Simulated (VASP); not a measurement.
# What a plain VASP input misses: self-consistent run

Plain means here: the program's defaults. The error is the difference from a run with the tightest settings of the same material.

| Material | Functional | Tolerance | Energy: error (meV/atom) | Forces: error (eV/Å) | Worst error over its tolerance |
|---|---|---|---|---|---|
| MgF₂ (Cm) | LDA | energy within 2 meV/atom; forces within 0.01 eV/Å | 12.1 | 0.007 | 6 |
| InP (Imm2) | RPBE | energy within 10 meV/atom; forces within 0.05 eV/Å | 54 | 0.008 | 5.4 |
| RbBr (P1) | PBE | energy within 10 meV/atom; forces within 0.05 eV/Å | 0 | 0.019 | 0.39 |
| HfO₂ (P1) | PBE | energy within 10 meV/atom; forces within 0.05 eV/Å | 11 | 0.051 | 1.1 |
| MgO (P1) | r2SCAN | energy within 10 meV/atom; forces within 0.05 eV/Å | 13 | 0.026 | 1.3 |
| BeSe (P1) | PBEsol | energy within 10 meV/atom; forces within 0.05 eV/Å | 4 | 0.059 | 1.2 |
| PtS₂ (P1) | PBEsol | energy within 10 meV/atom; forces within 0.05 eV/Å | 9 | 0.017 | 0.92 |
| CsPbBr₃ (P1) | PBEsol | energy within 2 meV/atom; forces within 0.01 eV/Å | 2.3 | 0.006 | 1.2 |
| LiCl (I4mm) | PBEsol | energy within 10 meV/atom; forces within 0.05 eV/Å | 0 | 0.000 | 0.018 |
| Cs₂AgBiBr₆ (P1) | PBE | energy within 10 meV/atom; forces within 0.05 eV/Å | 1 | 0.013 | 0.26 |

6 of the 10 plain inputs miss the tolerance; the largest miss is MgF₂ (Cm), at 6 times it.

Space groups are those of the cells as run; some cells were distorted on purpose.

Wall time of the runs: LDA relaxation (6 atoms), 6.9 min on 2 MPI ranks; PBEsol relaxation (4 runs, 2 to 40 atoms), 5.8 to 25 min each on 1 to 8 MPI ranks; PBE relaxation (3 runs, 24 to 36 atoms), 10 to 25 min each on 8 MPI ranks; RPBE relaxation (2 atoms), 23 min on one MPI rank; r2SCAN relaxation (48 atoms), 26 min on 8 MPI ranks. They ran on various AMD EPYC and Intel Xeon processors. Each time covers all that its run computed. The hosts were shared, so the times are rough.
